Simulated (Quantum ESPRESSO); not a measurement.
Write the native input for Quantum ESPRESSO 7.5 that does the following.

```
Task                       : work function
Functional                 : PBE
Potentials or basis        : unnamed-code NC SR PBE
Cutoff                     : 1143 eV
Density cutoff             : 4572 eV
k mesh                     : 11 × 11 × 1
Occupations                : fermi-dirac, width 0.05 eV
Spin                       : no spin polarisation
Boundary across the vacuum : none
Mixing mode                : local-TF
Mixing beta                : 0.3
Most SCF iterations        : 150
SCF threshold              : 7e-09 Ry
```

Pd3Pt4, a slab with vacuum:

```
Pt Pd
1.0
     2.76680    0.00000    0.00000
    -1.38340    2.39612    0.00000
     0.00000    0.00000   28.68110
Pt Pd
4 3
Cartesian
  0.0000 1.5974 7.5000
  0.0000 0.0000 12.0604
  1.3834 0.7987 16.6207
  0.0000 1.5974 21.1811
  1.3834 0.7987 9.7802
  0.0000 1.5974 14.3406
  0.0000 0.0000 18.9009
```

The input as run:

pw.in

```
&CONTROL
  calculation = 'scf'
  prefix = 'pwscf'
  outdir = './tmp'
  pseudo_dir = './pseudo'
  tprnfor = .true.
  disk_io = 'low'
/
&SYSTEM
  ibrav = 0
  celldm(1) = 8
  nat = 7
  ntyp = 2
  ecutwfc = 84
  nbnd = 80
  occupations = 'smearing'
  smearing = 'fd'
  degauss = 0.00367493
/
&ELECTRONS
  conv_thr = 7d-09
  electron_maxstep = 150
  mixing_beta = 0.3
  mixing_mode = 'local-TF'
/
ATOMIC_SPECIES
Pt   195.0840 Pt.upf
Pd   106.4200 Pd.upf
CELL_PARAMETERS alat
  0.6535623933140  -0.0000000000000   0.0000000000000
 -0.3267811966665   0.5660016355735   0.0000000000000
  0.0000000000000   0.0000000000000   6.7749281368707
ATOMIC_POSITIONS crystal
Pt     0.3333333333    0.6666666667    0.2614962411
Pd     0.6666666667    0.3333333333    0.3409974941
Pt     0.0000000000    0.0000000000    0.4204987470
Pd     0.3333333333    0.6666666667    0.5000000000
Pt     0.6666666666    0.3333333333    0.5795012530
Pd     0.0000000000    0.0000000000    0.6590025059
Pt     0.3333333333    0.6666666666    0.7385037589
K_POINTS automatic
11 11 1 0 0 0
```

pp_density.in

```
&INPUTPP
  prefix = 'pwscf'
  outdir = './tmp'
  filplot = 'density.dat'
  plot_num = 0
/
&PLOT
  nfile = 1
  filepp(1) = 'density.dat'
  iflag = 3
  output_format = 6
  fileout = 'density.cube'
/
```

pp_potential.in

```
&INPUTPP
  prefix = 'pwscf'
  outdir = './tmp'
  filplot = 'potential.dat'
  plot_num = 11
/
&PLOT
  nfile = 1
  filepp(1) = 'potential.dat'
  iflag = 3
  output_format = 6
  fileout = 'potential.cube'
/
```

pp_elf.in

```
&INPUTPP
  prefix = 'pwscf'
  outdir = './tmp'
  filplot = 'elf.dat'
  plot_num = 8
/
&PLOT
  nfile = 1
  filepp(1) = 'elf.dat'
  iflag = 3
  output_format = 6
  fileout = 'elf.cube'
/
```

Potentials or basis: unnamed-code NC SR PBE.

Command:

```bash
$ OMP_NUM_THREADS=1 mpirun -n 2 pw.x -nk 2 -in pw.in > pw.out
$ OMP_NUM_THREADS=1 mpirun -n 1 pp.x -in pp_density.in > pp_density.out
$ OMP_NUM_THREADS=1 mpirun -n 1 pp.x -in pp_potential.in > pp_potential.out
$ OMP_NUM_THREADS=1 mpirun -n 1 pp.x -in pp_elf.in > pp_elf.out
```

Results of the run:

```json
{"Largest force": "0.219 eV/Å", "Band gap on the k mesh": "none (metal or under the smearing width)", "Work function of the upper face": "5.68 eV", "Work function of the lower face": "5.68 eV"}
```

Run time: 6.4 min on 2 MPI ranks on Arm Neoverse V2, on a shared host, peak memory 0.98 GiB a rank.
